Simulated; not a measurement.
# LDA, PBE, PBEsol and r²SCAN on La

```yaml
crystal:
  lattice:
    - [0.00000, 2.64800, 2.64800]
    - [2.64800, 0.00000, 2.64800]
    - [2.64800, 2.64800, 0.00000]
  atoms:
    - { symbol: La, position: [0.00000, 0.00000, 0.00000] }
```

The cell is COD entry 9008472, as deposited and not checked against the literature; nothing was relaxed.

No spin–orbit coupling, which matters for the heavy atoms here.

One fixed cell is solved with several functionals by LAPW (all electrons), scalar-relativistically. A positive pressure means that the functional wants a larger cell.

Settings: a Γ-centred 12×12×12 k mesh, Fermi–Dirac smearing of 0.05 eV, basis error target 0.25 meV/atom, no spin polarisation.

| setting | P (GPa) | lowest level at Γ above −25 eV, from the valence-band top or, without a gap, the Fermi level (eV) |
| --- | --- | --- |
| PBE | -0.23 | -15.80 |
| LDA | ? | -15.77 |
| PBEsol | -2.35 | -15.75 |
| r²SCAN | -0.20 | ? |

**Question.** What belongs in the row "r²SCAN", column "lowest level at Γ above −25 eV, from the valence-band top or, without a gap, the Fermi level (eV)"?

**Answer.** -16.51.

**Question.** What belongs in the row "LDA", column "P (GPa)"?

**Answer.** -3.65.

Timing: 4 timed runs behind this needed 4.6 to 9.7 s of wall time each, on one thread (processor not recorded). The program was a development build.
